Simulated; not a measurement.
# RbBH4: checks on the settings of a gradient run

More tests of how the quadrupolar parameters of RbBH4 respond to changes of cell, atoms or settings. The cell is a structure deposited in the COD. Its positions were relaxed in an earlier run. Planned: a check of method with width with ecutwfc; a check of dispersion with xc.

Computed with an electronic-structure code (DFT, PBE, plane-wave PAW, default files, scalar-relativistic, as far as a step names no other, unless a step's input says otherwise).

## Step 1: The system as given

Symmetry: C222, No. 21, orthorhombic system. The conventional cell has a = 5.134 Å, b = 5.368 Å, c = 3.910 Å, α = 90.00°, β = 90.00°, γ = 90.00°. Rb (site symmetry 222) is surrounded by 8 H at 2.39 to 2.46 Å. B (site symmetry 222) is surrounded by 4 H at 1.18 Å. H (site symmetry 1) has 1 B at 1.18 Å as nearest neighbours.

As a file:

```xyz
6
Lattice="2.5671 -2.6839 0.0000 2.5671 2.6839 0.0000 0.0000 0.0000 3.9098" Properties=species:S:1:pos:R:3 pbc="T T T"
Rb    0.0000    0.0000    0.0000
B     2.5671    0.0000    1.9549
H     3.2496   -0.7022    2.6218
H     1.8847    0.7022    2.6218
H     1.8847   -0.7022    1.2880
H     3.2496    0.7022    1.2880
```

The earlier run gave: gap on the mesh 5.13 eV, largest force 0.018 eV/Å, pressure 16.5 GPa.

Site by site (atoms counted from 1):

```tsv
site	atoms	first shell	V_zz (10²¹ V/m²)	η	C_Q (MHz)
Rb	1	8 H at 2.39–2.46 Å	-1.65	0.95	-5.34 (⁸⁷Rb)
B	2	4 H at 1.18 Å	0.081	0.21	0.080 (¹¹B)
H	3, 4, 5, 6	1 B at 1.18 Å	2.20	0.10	0.152 (²H)
```

V_zz is the principal component of the electric field gradient with the largest magnitude, η = (V_xx − V_yy)/V_zz and C_Q = eQV_zz/h. Quadrupole moments are those of Pyykkö's year-2017 table.

## Step 2: Settings changed: scf.occupations.method = methfessel_paxton, scf.occupations.width = 0.01, basis.ecutwfc = 51.4 Ry

Contents of input.yaml:

```yaml
crystal:
  lattice:
    - [2.56715, -2.68395, 0.0]
    - [2.56715, 2.68395, 0.0]
    - [0.0, 0.0, 3.9098]
  atoms:
    - { symbol: Rb, position: [0.0, 0.0, 0.0] }
    - { symbol: B, position: [0.5, 0.5, 0.5] }
    - { symbol: H, position: [0.7637433708, 0.5021019256, 0.6705743] }
    - { symbol: H, position: [0.2362566292, 0.4978980744, 0.6705743] }
    - { symbol: H, position: [0.4978980744, 0.2362566292, 0.3294257] }
    - { symbol: H, position: [0.5021019256, 0.7637433708, 0.3294257] }
kpoints:
  mp_grid: { grid: [8, 8, 7] }
scf:
  occupations: { method: methfessel_paxton, width: 0.01 }
hamiltonian:
  xc: pbe
  pseudopotentials: { kind: paw }
output:
  forces: true
  stress: true
  populations: true
  efg:
    quadrupole_moments_barn: { Rb: 0.1335, B: 0.04059, H: 0.00285783 }
    contact_densities: true
  write_density: true
  write_potential: true
  elf: true
  volumetric_format: npy
basis:
  ecutwfc: "51.4 Ry"
```

On the command line:

```sh
> dft run input.yaml --threads 1 --pin off --max-ram 2560MiB --backend cpu --events-out ev --progress --plain --runs-dir out
```

The program printed:

```text
Warning: RAYON_NUM_THREADS=1 ignored (pool sized by the plan → 1); use --threads N
Rb: output.efg is read without spin–orbit coupling, which moves field gradients at and beside such atoms by some per cent and up to a factor of two; PAW files take it under magnetization.noncollinear and magnetization.spin_orbit
Engine: dft, aarch64-unknown-linux-gnu
Pseudopotentials: kind: paw
Pseudopotential: Rb, paw, valence charge 9, recommended cutoff 420 eV (normal), Rb.paw
Pseudopotential: B, paw, valence charge 3, recommended cutoff 420 eV (normal), B.paw
Pseudopotential: H, paw, valence charge 1, recommended cutoff 420 eV (normal), H.paw
Functional definition: PBE
  parameter kappa = 0.804
  parameter beta = 0.06672455060314922
  exchange = pbe_x(kappa = kappa, mu = beta*pi^2/3)
  correlation = pbe_c(beta = beta)
Crystal: 6 atoms, lattice volume = 53.878 Å³
Basis set: ecut = 699.3326265218916 eV, 2265 PW (Γ), exchange–correlation on 72×72×72 points (8 copies of the dense FFT grid, shifted against one another)
Bands: 14, of which v1, the nominal top of the filled ones, is band 8 counted from 1 (7 counted from 0)
Symmetry: 4 space group operations
Space group: C222 (ITA 21), of the structure as read, at distance tolerance 3.8e-5 Å
k-points: 84 of 448 (time reversal used)
Non-local potential: Rb, projectors of the file, l = 0: 3, l = 1: 2, l = 2: 2
Non-local potential: B, projectors of the file, l = 0: 2, l = 1: 2, l = 2: 1
Non-local potential: H, projectors of the file, l = 0: 2, l = 1: 1
PAW form: soft (Blöchl's): semilocal exchange-correlation on the pseudo side does not see the compensation charge
PAW one-centre angular grid: Rb, 110 points (default); XC on 64 Gauss nodes
PAW one-centre angular grid: B, 110 points (default); XC on 64 Gauss nodes
PAW one-centre angular grid: H, 110 points (default); XC on 64 Gauss nodes
Initial density: superposition of atomic densities (neutral atoms: chi_scale 0, normalization atom), corrected by the library's trained network
Initial wavefunctions: pseudopotential atomic-orbital guess
Functional: x = pbe(κ = 0.804, μ = 0.2195149727645171), c = pbe(β = 0.06672455060314922)
SCF iter   1: F=—  HF=-3487.781977 eV  |F-HF|=—  |Δ(HF+E_count)|=         —  Δρ=1.38e-3  dr2=4.54e-4  ethr=1.77e-3  ⟨swp⟩=6.4  Hψ=8325  notcnv=0
preconditioner: auto → none  [insulator: Δε(μ)=5.130 eV  Ē_g=14.369 eV  σ=0.010 eV  W_gap=1.00  n_scr=6 (ndim 8)  ℏωp=18.9 eV  f_vac=0.000  D(μ)=0.00/eV (n_scr^D=0)  ε∞_Penn≈2.7]
SCF iter   2: F=—  HF=-3487.783049 eV  |F-HF|=—  |Δ(HF+E_count)|=   1.07e-3  S|Δr|=    0.00e0  Δρ=7.43e-4  dr2=2.42e-4  ethr=2.84e-6  ⟨swp⟩=3.7  Hψ=3487  notcnv=0  defer=140
SCF iter   3: F=—  HF=-3487.783272 eV  |F-HF|=—  |Δ(HF+E_count)|=   2.23e-4  S|Δr|=    0.00e0  Δρ=2.98e-4  dr2=2.95e-5  ethr=1.52e-6  ⟨swp⟩=2.0  Hψ=1809  notcnv=0  defer=140
SCF iter   4: F=—  HF=-3487.783323 eV  |F-HF|=—  |Δ(HF+E_count)|=   5.11e-5  S|Δr|=    0.00e0  Δρ=9.88e-5  dr2=3.32e-6  ethr=1.85e-7  ⟨swp⟩=2.3  Hψ=1842  notcnv=0  defer=140
SCF iter   5: F=—  HF=-3487.783328 eV  |F-HF|=—  |Δ(HF+E_count)|=   5.31e-6  S|Δr|=    0.00e0  Δρ=2.31e-5  dr2=3.13e-7  ethr=2.08e-8  ⟨swp⟩=2.2  Hψ=1586  notcnv=0  defer=140
SCF iter   6: F=-3487.783329 eV  HF=-3487.783329 eV  |F-HF|=6.89e-9  |Δ(HF+E_count)|=   1.37e-7  S|Δr|=    0.00e0  Δρ=5.86e-6  dr2=2.05e-8  ethr=6.25e-10  ⟨swp⟩=14.6  Hψ=9109  notcnv=0
SCF 1 converged in 6 iterations: F = -3487.783329 eV  dr2 = 2.05e-8
SCF converged after 6 iterations
Stability not checked: this state was not tested for a lower state beside it, because cold or Methfessel-Paxton smearing, or corrected tetrahedra, fill the levels in a way that the test cannot read (fill_not_monotonic; see scf.lower_state_search)
Free energy (F): -3487.783329 eV
Harris-Foulkes:  -3487.783329 eV  (|F-HF|=6.89e-9)
Internal energy: -3487.783329 eV  (E = F + TS)
E sigma→0 (E₀):  -3487.783329 eV
Fermi energy:    5.656786 eV
Step filling:    the computed levels leave a gap of 5.1301 eV = 513.0 smearing widths at the electron count; against every level under it full and every level over it empty, smearing changes F+E_penalty+E_count by +0.00e0 meV and its σ→0 estimate by +0.00e0 meV
--- Per-component energies (eV) ---
  E_band       = -73.528758
  E_kinetic    = 308.733553
  E_local      = -559.732895  (includes V_loc(G=0)·N_el)
  E_nonlocal   = 192.572849
  E_hartree    = 127.909827
  E_xc         = -203.627553
  E_vxc        = -227.946438  (∫ρ·V_xc dr)
  E_paw        = -2699.365511  (= ΣΔE_a)
  E_vpaw       = -42.974287  (= ΣTr[D̂ρ^β])
  E_aug_tail   = 0.000030  (compensation charges beyond the density's cutoff)
  E_ewald      = -654.273629
  E_smearing   = -0.000000  (= −TS)
  E_closure    = -0.000000  (closes the sum)
  Σ components = -3487.783329   (vs F -3487.783329, Δ=0.00e0)
--- Forces (eV/Å), atoms counted from 1 ---
  atom   1  Rb     0.00000000     0.00000000     0.00000000
  atom   2  B      0.00000000     0.00000000     0.00000000
  atom   3  H      0.00188055    -0.00415527     0.01585042
  atom   4  H     -0.00188055     0.00415527     0.01585042
  atom   5  H     -0.00188055    -0.00415527    -0.01585042
  atom   6  H      0.00188055     0.00415527    -0.01585042
  max |Σ_I F_I| component: 6.94e-18 eV/Å
--- Stress (GPa, compression-positive) ---
       19.969863       0.000000       0.000000
        0.000000      17.176977       0.000000
        0.000000       0.000000      12.377977
  P = ⅓ Tr σ = 16.5083 GPa (165.083 kbar)
--- PAW observables at the nuclei: V_zz in 10²¹ V/m², potentials from the cell's mean, atoms counted from 1 ---
  atom   1  Rb V_zz =    -1.654777   η = 0.9568   by run symmetry: allowed   C_q = -5.3416 MHz
            electrostatic potential = -5304.980183 V   contact ρ = 361972.922019 e/Å³
  atom   2  B  V_zz =    +0.079604   η = 0.2741   by run symmetry: allowed   C_q = +0.0781 MHz
            electrostatic potential = -324.832911 V   contact ρ = 486.294575 e/Å³
  atom   3  H  V_zz =    +2.177634   η = 0.0987   by run symmetry: allowed   C_q = +0.1505 MHz
            electrostatic potential = -42.176538 V   contact ρ = 3.348838 e/Å³
  atom   4  H  V_zz =    +2.177634   η = 0.0987   by run symmetry: allowed   C_q = +0.1505 MHz
            electrostatic potential = -42.176538 V   contact ρ = 3.348838 e/Å³
  atom   5  H  V_zz =    +2.177634   η = 0.0987   by run symmetry: allowed   C_q = +0.1505 MHz
            electrostatic potential = -42.176538 V   contact ρ = 3.348838 e/Å³
  atom   6  H  V_zz =    +2.177634   η = 0.0987   by run symmetry: allowed   C_q = +0.1505 MHz
            electrostatic potential = -42.176538 V   contact ρ = 3.348838 e/Å³
--- Band table (eV; the first three rows and the last of 84) ---
  k-point 0: bands = ["-21.3784", "-5.5112", "-5.3094", "-5.2501", "-4.6140", "1.6835", "2.8460", "3.0917", "8.5243", "8.7161", "11.0239", "13.2161", "13.5389", "14.6355"]
  k-point 1: bands = ["-21.3700", "-5.9232", "-5.2897", "-5.2341", "-4.1404", "1.4109", "2.8231", "3.0310", "8.2219", "9.5335", "11.4471", "13.2265", "13.4046", "14.0288"]
  k-point 2: bands = ["-21.3510", "-6.4502", "-5.2446", "-5.1978", "-3.4164", "0.7599", "2.7704", "2.8931", "8.3885", "10.7507", "12.3409", "12.3822", "13.2282", "13.3309"]
  k-point 83: bands = ["-21.1939", "-6.0097", "-5.9620", "-5.6198", "-2.6394", "0.1264", "0.3121", "1.3832", "11.3590", "11.8603", "12.8228", "13.4437", "14.3367", "14.8339"]
--- Löwdin populations: 6 sites ---
  site symbol       q [e]
     0     Rb      8.0551
     1      B      3.7351
     2      H      1.0367
     3      H      1.0367
     4      H      1.0367
     5      H      1.0367
  spilling = 0.003934 (of n_electrons = 16.000000)
```

It took 22 s on 1 thread of Arm Neoverse V1, shared host; peak memory 0.46 GiB.

State: gap on the mesh 5.13 eV, largest force 0.016 eV/Å, pressure 16.5 GPa.

What changed since step 1 (V_zz in 10²¹ V/m²):

```csv
site,atoms,"V_zz, PBE relaxed","V_zz, new settings","η, PBE relaxed","η, new settings"
Rb,1,-1.65,-1.65,0.95,0.96
B,2,0.081,0.080,0.21,0.27
H,"3, 4, 5, …",2.20,2.18,0.10,0.10
```

The sizes of the gradients above 0.15 moved by 1.0 % at H (2.200 to 2.178). The free energy moved by -1.7 meV/atom.

The maps below are laid out on this run's own conventional cell (a, b, c = 5.134, 5.368, 3.910 Å).

Density in a lattice plane of the grid's cell (edges 5.13 and 3.91 Å, at 0.000 of the third edge), which holds Rb and B.

Ten even steps from ' ' (0.02 e/Å³) to '@' (2.07 e/Å³):
```
##%%@@%%==::                          ::==%%@@%%
@@@@%%++--..                          ..--++%%@@
##**++--..                              ..--++**
--::::..        ..................        ..::::
..            ....::::::::::::::....            
              ....::----------::....            
              ..::------::------::..            
              ..::----::..::----::..            
              ..::------::------::..            
              ....::----------::....            
..            ....::::::::::::::....            
--::::..        ..................        ..::::
##**++--..                              ..--++**
@@@@%%++--..                          ..--++%%@@
##%%@@%%==::                          ::==%%@@%%
==**@@%%++::                          ::++%%@@**
```
Columns run along the first of these edges and rows up along the second, over one cell in 24 and 16 even steps from the bottom left corner. Atoms in the plane (fractional): Rb at (0.00, 0.00), B at (0.50, 0.50).

ELF in the same plane.

Ten even steps from ' ' (0.00) to '@' (0.87):
```
::==##@@@@##--                      --##@@@@##==
##%%@@@@%%++..  ..------::------..  ..++%%@@@@%%
@@@@@@@@**::..::++****++==++****++::..::**@@@@@@
@@@@%%**::....++%%@@%%##**##%%@@%%++....::**%%@@
##**==::  ..--##@@@@%%##**##%%@@@@##--..  ::==**
::::..    ..++##@@@@##++--++##@@@@##++..    ..::
          ::==**####==..  ..==####**==::        
          ::==++**++::      ::++**++==::        
          ::==**####==..  ..==####**==::        
::::..    ..++##@@@@##++--++##@@@@##++..    ..::
##**==::  ..--##@@@@%%##**##%%@@@@##--..  ::==**
@@@@%%**::....++%%@@%%##**##%%@@%%++....::**%%@@
@@@@@@@@**::..::++****++==++****++::..::**@@@@@@
##%%@@@@%%++..  ..------::------..  ..++%%@@@@%%
::==##@@@@##--                      --##@@@@##==
  ..**@@@@%%==..                  ..==%%@@@@**..
```
Columns run along the first of these edges and rows up along the second, over one cell in 24 and 16 even steps from the bottom left corner. Atoms in the plane (fractional): Rb at (0.00, 0.00), B at (0.50, 0.50).

Both are smooth fields of the valence electrons: close to the nuclei they are not physical.

The highest ELF values outside the cores: 1.00 at H.

(Part 1 of 2 ends here.)
